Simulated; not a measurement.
Structure: a 2-atom cell of BiSb (R3m) from a materials database, at its r2SCAN+rVV10 minimum. Space group R3m (No. 160), trigonal; conventional cell a = 4.436 Å, c = 11.763 Å, 33.41 Å³ an atom. Sb has 3 Bi at 2.99 Å; Bi has 3 Sb at 2.99 Å.

The questions ask for values computed with an electronic-structure code on this geometry. Non-magnetic throughout; all numbers are computed.

Question: What gap does r2SCAN give, and where are the band edges?

Answer: r2SCAN gives an indirect gap of 0.04 eV, from k = (0.207, 0.238, 0.378) to L; the least direct gap is 0.40 eV at T–H₂ (0.20 of the way from T). (This is within a few times the smearing of 0.02 eV, so the filling near the edges can be smeared.)

Question: Estimate the gap with PBE+SOC on 8×8×8.

Answer: PBE+SOC gives no gap: the lowest nominally empty band dips 0.17 eV below the top of the last filled one (its bottom at H₀–L (0.97 of the way from H₀), the top at k = (1/8, 1/8, 3/8)), so the cell is a metal or semimetal at this level.

Question: How does the gap change from r2SCAN to HSE06 (6×6×6)?

Answer: With HSE06 the valence top lies at k = (0.207, 0.238, 0.378) and the conduction bottom at L, 0.06 eV higher; the smallest vertical gap, at T–H₂ (0.20 of the way from T), is 0.48 eV. (With 0.02 eV of smearing so small a gap leaves both edges partly filled, and it could close between the points sampled.) The gap differs by +0.02 eV from r2SCAN's.

Question: How does the gap change from r2SCAN to HSE06+SOC (4×4×4)?

Answer: With HSE06+SOC the bands overlap by 0.12 eV (counted from 1, band 30 peaks at k = (0.207, 0.238, 0.378) and band 31 bottoms out at H₀–L (0.97 of the way from H₀)): no gap. (Only one starting filling was tried, which a hybrid may keep.)

Question: Roughly how does the cost of the HSE06+SOC run (4×4×4) compare with r2SCAN's (8×8×8)?

Answer: About 20 times as much (10 core-minutes against 30 core-seconds, on 2 threads of Arm Neoverse V1 (shared host)).

Question: What do these levels agree on?

Answer: The levels disagree on the kind of gap: indirect with r2SCAN, HSE06; no gap with LDA, PBE+SOC, HSE06+SOC.

Only the levels marked +SOC include spin-orbit coupling.

Where an edge lies off the special points, it is a point of the mesh or the k point where a search put PBE's edge or least direct gap, reused for the other functionals, whose own edges may lie a little apart.

Coordinates of k points refer to the reciprocal vectors of the primitive cell of the runs.

The meshes of the hybrids are coarse, so their gaps aren't converged to the digits shown.

PBE's own run along the path (0.06 eV) came before the search for the edges and missed one, so it isn't listed. Set aside, since their points miss a band edge that the other levels read or their mesh is too coarse: PBE0.
